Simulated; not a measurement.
**Ideal shear of a crystal plane in InP**

These are results of an electronic-structure code, DFT r2SCAN, scalar-relativistic, plane waves, PAW, not measurements. Cutoff 500 eV, Γ-centred 7×7×3 k-points, Gaussian smearing of 0.05 eV. No spin polarisation. Energies are free energies at this smearing, counted from the undisturbed cell; pressure is positive in compression.

The starting cell (relaxed at this level):

```yaml
crystal:
  lattice:
    - [2.95357, -2.95357, 0.00000]
    - [2.95357, 0.00000, -2.95357]
    - [5.90714, 5.90714, 5.90714]
  atoms:
    - { symbol: In, position: [0.00000, 0.00000, 0.79170] }
    - { symbol: In, position: [0.33333, 0.33333, 0.45837] }
    - { symbol: In, position: [0.66667, 0.66667, 0.12503] }
    - { symbol: P, position: [0.66667, 0.66667, 0.87503] }
    - { symbol: P, position: [0.00000, 0.00000, 0.54170] }
    - { symbol: P, position: [0.33333, 0.33333, 0.20837] }
```

The cut lies on the cell's a–b face, a (1 -1 1) plane (indices in the standard cell, whose axes needn't be the Cartesian ones shown) of area 15.11 Å², between layers 2.56 Å apart. Vector c is tilted by f times 1·a + 0·b (length 4.177 Å) with the atoms' Cartesian places fixed: one unrelaxed fault a cell. The traction is dγ/du, the slope of γ against the slip u in Å. Some rows repeat others by symmetry and weren't run.

| f | γ (mJ/m²) | traction (GPa) |
| --- | --- | --- |
| 0.0000 | 0 | 0.0 |
| 0.1000 | 61 | 3.0 |
| 0.2000 | 257 | 6.4 |
| 0.3000 | 580 | 8.7 |
| 0.4000 | 925 | 7.0 |
| 0.5000 | 1084 | 0.0 |
| 0.6000 | 925 | -7.0 |
| 0.7000 | 580 | -8.7 |
| 0.8000 | 257 | -6.4 |
| 0.9000 | 61 | -3.0 |

Q: Read off the first barrier and the stress needed to climb it, and compare with Frenkel's sinusoid.

A: The first sampled maximum lies at f = 0.500, a slip of 2.09 Å, with γ ≈ 1084 mJ/m², which stands in for the unstable fault energy γ_us, and the steepest sampled slope before it is 8.7 GPa. A sinusoid γ = γ_us sin²(πu/λ) with its maximum there has λ = 4.18 Å and a largest slope πγ_us/λ = 8.2 GPa (1 mJ/m² per Å = 0.01 GPa). The stand-in is too high: the stress and forces give a traction of 2.6 GPa across the line at this point, so it is no saddle, and slip that bends off the line crosses lower.

Q: Is there a metastable fault on this line?

A: Apart from points where γ returns to about zero, no local minimum shows among the samples, so at this sampling the line offers no fault for a dislocation to split on; a fault can still lie off the line.

The cut is rigid; relaxing the faces lowers these energies and usually the stresses.

Cost: 6 runs of about 6.2 core-minutes in all, on Intel Xeon Platinum 8175M (Skylake/Cascade Lake) (shared hosts).